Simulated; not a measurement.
Starting structure, clean slab, lower half held (CoPdO2, R-3m (No. 166), (0 0 1) face):

```
CELL_PARAMETERS angstrom
2.81493 0.00000 0.00000
-1.40747 2.43780 0.00000
0.00000 0.00000 26.76448
ATOMIC_POSITIONS crystal
O 0.00000 0.00000 0.31759
Co 0.33333 0.66667 0.35320
O 0.66667 0.33333 0.38882
Pd 0.66667 0.33333 0.46294
O 0.66667 0.33333 0.53706
Co 0.00000 0.00000 0.57268
O 0.33333 0.66667 0.60829
Pd 0.33333 0.66667 0.68241
```

Method: DFT PBEsol, scalar-relativistic, plane waves, PAW. Settings: cutoff 420 eV, Γ-centred mesh 12×12×1 on the computed 8-atom cell, Gaussian smearing of 0.10 eV; no spin polarisation. The cell repeats along c with a dipole correction in the vacuum.

Atoms 1, 2, 3, 4 (counted from 1) are held. The cell is fixed. Force threshold 0.03 eV/Å.

Question: Where does it end?

Answer: The energy falls by 0.014 eV in 7 steps, to:

```yaml
crystal:
  lattice:
    - [2.81493, 0.00000, 0.00000]
    - [-1.40747, 2.43780, 0.00000]
    - [0.00000, 0.00000, 26.76448]
  atoms:
    - { symbol: O, position: [0.00000, 0.00000, 0.31759] }
    - { symbol: Co, position: [0.33333, 0.66667, 0.35320] }
    - { symbol: O, position: [0.66667, 0.33333, 0.38882] }
    - { symbol: Pd, position: [0.66667, 0.33333, 0.46294] }
    - { symbol: O, position: [0.66667, 0.33333, 0.53735] }
    - { symbol: Co, position: [0.00000, 0.00000, 0.57324] }
    - { symbol: O, position: [0.33333, 0.66667, 0.60885] }
    - { symbol: Pd, position: [0.33333, 0.66667, 0.68507] }
```

Spin polarisation was left out, and a magnetic state may lie lower.

Cost: 1 run of about 2.2 core-minutes, on Arm Neoverse V2 (shared hosts).